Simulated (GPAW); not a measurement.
Runs of GPAW 26.7.0 on SiC (Moissanite). It takes space group P6_3mc (No. 186, hexagonal). The conventional cell has a = 3.076 Å, b = 3.076 Å, c = 5.048 Å, α = 90.00°, β = 90.00°, γ = 120.00°. Si (site symmetry 3m) has 4 C at 1.87 to 1.94 Å as nearest neighbours. C (site symmetry 3m) is surrounded by 4 Si at 1.87 to 1.94 Å. 

```csv
task,level,potentials or basis,cell,k mesh,cutoff (eV),maxiter,optimizer,fmax,max steps,band path,grid spacing,gap on the mesh (eV),pressure (GPa),relaxed volume (Å³/atom),largest force (eV/Å)
relaxation of cell and atoms,TASK,"GPAW PAW data sets (gpaw-data 1.2.1), pw",relaxed,7 × 7 × 4,800,150,BFGS,0.02 eV/Å,40,-,-,(a),0.0,10.73,-
band structure,PBE,"GPAW PAW data sets (gpaw-data 1.2.1), fd",as given,7 × 7 × 4,-,150,-,-,-,"GMKGALHA,LM,KH",0.16 Å,-,-,-,(d)
band structure,vdW-DF2,"GPAW PAW data sets (gpaw-data 1.2.1), pw",as given,7 × 7 × 4,800,150,-,-,-,"GMKGALHA,LM,KH",-,(b),-,-,0.79
band structure,vdW-DF-cx,"GPAW PAW data sets (gpaw-data 1.2.1), pw",as given,7 × 7 × 4,800,150,-,-,-,"GMKGALHA,LM,KH",-,-,-,-,0.78
single point,PBEsol,"PAW data sets generated in the run's folder for this functional, pw",as given,8 × 8 × 4,600,80,-,-,-,-,-,2.42,1.7,-,0.76
relaxation of cell and atoms,r2SCAN+D3(BJ),"GPAW PAW data sets (gpaw-data 1.2.1), pw",relaxed,7 × 7 × 4,800,150,LBFGS,0.02 eV/Å,100,-,-,3.00,-0.1,10.29,0.02
band structure,PBEsol,"PAW data sets generated in the run's folder for this functional, pw",as given,7 × 7 × 4,800,150,-,-,-,"GMKGALHA,LM,KH",-,-,(c),-,0.76
```

Alike in all rows: no spin polarisation; smearing fermi-dirac 0.05 eV.

Task: Fill in the values left out.

Result: (a) 3.45; (b) 3.13; (c) 1.5; (d) 0.77.

Caveats: the PAW data sets were made with another functional, which shifts forces and pressure a little (some runs); the real-space grid changes only in steps as the cell moves (some runs); an odd mesh through Γ misses points on the zone boundary, where band edges often lie (some runs); the real-space grid adds noise to forces (some runs); the mesh misses the band edges, which the band path finds closer together (some runs); the cutoff is short for stress and forces, so pressures can be off by a GPa or more (some runs).

Not every run made on this cell is shown here.

Wall time of the runs with 4 atoms in the input: PBEsol single point, 21 s; vdW-DF2 band structure, 50 s; PBEsol band structure, 55 s; vdW-DF-cx band structure, 87 s; PBE band structure, 4.1 min; r2SCAN+D3(BJ) cell relaxation, 6.5 min; TASK cell relaxation, 8.9 min. They ran on one thread of various Arm Neoverse and Intel Xeon processors. The times give a sense of scale, and aren't a controlled comparison. The hosts were shared with other jobs, which can slow a run.
